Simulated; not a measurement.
**Bi$_{2}$Pd (I4/mmm)**

These are results of an electronic-structure code, DFT PBEsol, scalar-relativistic, plane waves, PAW, not measurements.

Plane waves to 420 eV, a k mesh through Γ of 18×18×18 on the computed 3-atom cell and Gaussian smearing (0.10 eV); no spin polarisation.

The structure is relaxed at this level of theory with its symmetry kept. Whether it is the stable form of this composition wasn't checked.

```cif
data_structure
_symmetry_space_group_name_H-M 'I4/mmm'
_symmetry_Int_Tables_number 139
_cell_length_a 3.3599
_cell_length_b 3.3599
_cell_length_c 12.7999
_cell_angle_alpha 90.000
_cell_angle_beta 90.000
_cell_angle_gamma 90.000
_cell_volume 144.50
loop_
_atom_site_label
_atom_site_type_symbol
_atom_site_symmetry_multiplicity
_atom_site_Wyckoff_symbol
_atom_site_fract_x
_atom_site_fract_y
_atom_site_fract_z
_atom_site_occupancy
Bi1 Bi 4 e 0.00000 0.00000 0.36303 1
Pd1 Pd 2 a 0.00000 0.00000 0.00000 1
```

Task: Formation energy from the elements' standard states (uncorrected)?

Result: -0.237 eV/atom.

Task: Density of states at the Fermi level?

Result: 1.27 states/eV per cell.

Task: Löwdin character within 0.5 eV of the Fermi level?

Result: Bi 6p 73 %, Pd 4d 18 %, unprojected 5 %.

Task: Bulk modulus?

Result: 63 GPa.

Task: Its pressure derivative?

Result: 8.5.

Task: Bader charges (e)?

Result: Bi (2 in the cell) 0.25, Pd (1 in the cell) -0.49.

Spin-orbit coupling is left out, which matters for the bands of heavy elements.

Run times: 8 of the runs behind this took 1.6 s to 8 min of wall time each (median 3.9 min), on 1 to 4 threads of various Arm Neoverse and Intel Xeon processors (where recorded). Among them: PBEsol cell relaxation, 4 min on one thread; PBEsol fixed-volume relaxation (4 runs), 3.7 to 4.7 min each on one thread; PBEsol single point, 8 min on one thread. This isn't a like-for-like benchmark. Some hosts were shared, and the program was a development build.
